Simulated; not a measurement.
AgI (Iodargyrite): the effect of functional

AgI (Iodargyrite):

```
I Ag
1.0
     4.52797    0.00000    0.00000
    -2.26398    3.92133    0.00000
     0.00000    0.00000    7.41837
I Ag
2 2
Direct
  0.33333 0.66667 0.50000
  0.66667 0.33333 0.00000
  0.33333 0.66667 0.13000
  0.66667 0.33333 0.63000
```

The cell isn't the ideal one: volume scaled by 0.96.

Alike in all runs:

```yaml
Program: an electronic-structure code
Task: single point
Potentials_or_basis: built-in PAW
k_mesh: 7 × 7 × 4
Occupations: fermi-dirac, width 0.05 eV
Spin: no spin polarisation
```

```tsv
functional	cutoff	gap on the mesh (eV)	pressure (GPa)
PBEsol	420 eV (not typed: the program's choice for these potentials)	?	?
r2SCAN	500 eV (not typed: the program's choice for these potentials)	1.88	2.8
LDA	420 eV (not typed: the program's choice for these potentials)	1.10	-1.1
PBE	420 eV (not typed: the program's choice for these potentials)	1.38	3.4
```

What does the run with functional PBEsol give?

gap on the mesh 1.24 eV; pressure 0.7 GPa.

Caveats: odd divisions of the mesh miss points on the zone boundary, where band edges often lie, so the gap on the mesh can be too wide; spin-orbit coupling is left out, which moves the levels of the heavy elements; the PAW data sets come from PBE, with cores solved anew for the run's functional, which leaves a small shift of forces and pressure (some runs).

Wall times with 4 atoms in the input: LDA single point, 6.5 s; PBEsol single point, 6.6 s; PBE single point, 7.7 s; r2SCAN single point, 18 s. They ran on 2 threads of Intel Xeon at 2.7 GHz. The times give a sense of scale, and aren't a controlled comparison. The hosts were shared with other jobs. The program was a development build.
